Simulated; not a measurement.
## La2Mg, space group R32: a charge-density difference against the sublattices, step by step

Program: the DFT code, driven from Python.

Notebook, run cell by cell (the value of a cell's last expression is shown):

```python
import warnings

import dft
import numpy as np
```

```python
XC = 'lda'
OCCUPATIONS = 'gaussian'
CUTOFF_EV = 460
KGRID = (5, 5, 5)
```

```python
VECTORS = np.array([
    [3.1082968, 1.79457599, 5.89376003],
    [-3.1082968, 1.79457599, 5.89376003],
    [0.0, -3.58915199, 5.89376003],
])
SITES = [
    ('La', (0.0, 0.677984, 0.322016)),
    ('La', (0.677984, 0.322016, 0.0)),
    ('La', (0.5, 0.5, 0.5)),
    ('La', (0.322016, 0.0, 0.677984)),
    ('Mg', (0.832633, 0.832633, 0.832633)),
    ('Mg', (0.167367, 0.167367, 0.167367)),
]
```

```python
def crystal_on(cell):
    crystal = dft.Crystal(lattice=dft.Lattice.of(cell))
    for symbol, position in SITES:
        crystal = crystal.atom(symbol, position)
    return crystal

warnings.simplefilter('ignore', dft.DeckWarning)

def solve(crystal):
    return (
        crystal.calculation()
        .functional(XC)
        .occupations(OCCUPATIONS, width=150 * dft.meV)
        .basis(CUTOFF_EV, grid_basis='typed')
        .kpoints(*KGRID)
        .density()
        .run(threads=1)
    )
```

```python
whole = solve(crystal_on(VECTORS))
difference = whole.density().channels[0].density_e_per_ang3.copy()
binding = whole.report['free_energy_ev']
for element in ['La', 'Mg']:
    part = dft.Crystal(lattice=dft.Lattice.of(VECTORS))
    for symbol, position in SITES:
        if symbol == element:
            part = part.atom(symbol, position)
    alone = solve(part)
    difference -= alone.density().channels[0].density_e_per_ang3
    binding -= alone.report['free_energy_ev']
    print(f'{element} sublattice: {alone.report["n_electrons"]:g} electrons, {alone.report["n_iterations"]} iterations')
```

    La sublattice: 44 electrons, 8 iterations
    Mg sublattice: 20 electrons, 6 iterations

```python
voxel = abs(np.linalg.det(VECTORS)) / difference.size
print(f'energy of the crystal less its unpolarised sublattices: {binding / len(SITES):.4f} eV/atom')
print(f'net charge of the difference {difference.sum() * voxel:.5f} e, charge rearranged {0.5 * np.abs(difference).sum() * voxel:.3f} e')
print(f'extremes {difference.min():.4f} and {difference.max():.4f} e/A^3')
for (symbol, position) in SITES:
    index = tuple(int(round(p * n)) % n for p, n in zip(position, difference.shape))
    print(f'  change of the pseudo-density at the grid point nearest {symbol}: {difference[index]:+.4f} e/A^3')
```

    energy of the crystal less its unpolarised sublattices: -0.9248 eV/atom
    net charge of the difference 0.00000 e, charge rearranged 0.804 e
    extremes -0.0337 and 0.0284 e/A^3
      change of the pseudo-density at the grid point nearest La: -0.0052 e/A^3
      change of the pseudo-density at the grid point nearest La: -0.0052 e/A^3
      change of the pseudo-density at the grid point nearest La: -0.0290 e/A^3
      change of the pseudo-density at the grid point nearest La: -0.0052 e/A^3
      change of the pseudo-density at the grid point nearest Mg: -0.0324 e/A^3
      change of the pseudo-density at the grid point nearest Mg: -0.0324 e/A^3

Reading the output:
- For a metal this k-point mesh is coarse: on a finer one energies can move by several to tens of meV an atom and pressures by half a GPa or more, differences at one mesh by less.
- Densities and potentials on the grid are those of the valence electrons, and inside the cores they hang on the potentials used.
- The structure comes from a database of computed cells and needn't be a stable or known phase.
- Charge moved counts every rearrangement, bonding and polarisation too, and is no transfer between atoms; the bare sublattices are artificial references. Values near the nuclei depend on the potentials.
- Timing: 15 s on 1 thread of Intel(R) Xeon(R) 6975P-C (Granite Rapids), with other jobs on the host, peak memory 0.52 GiB.
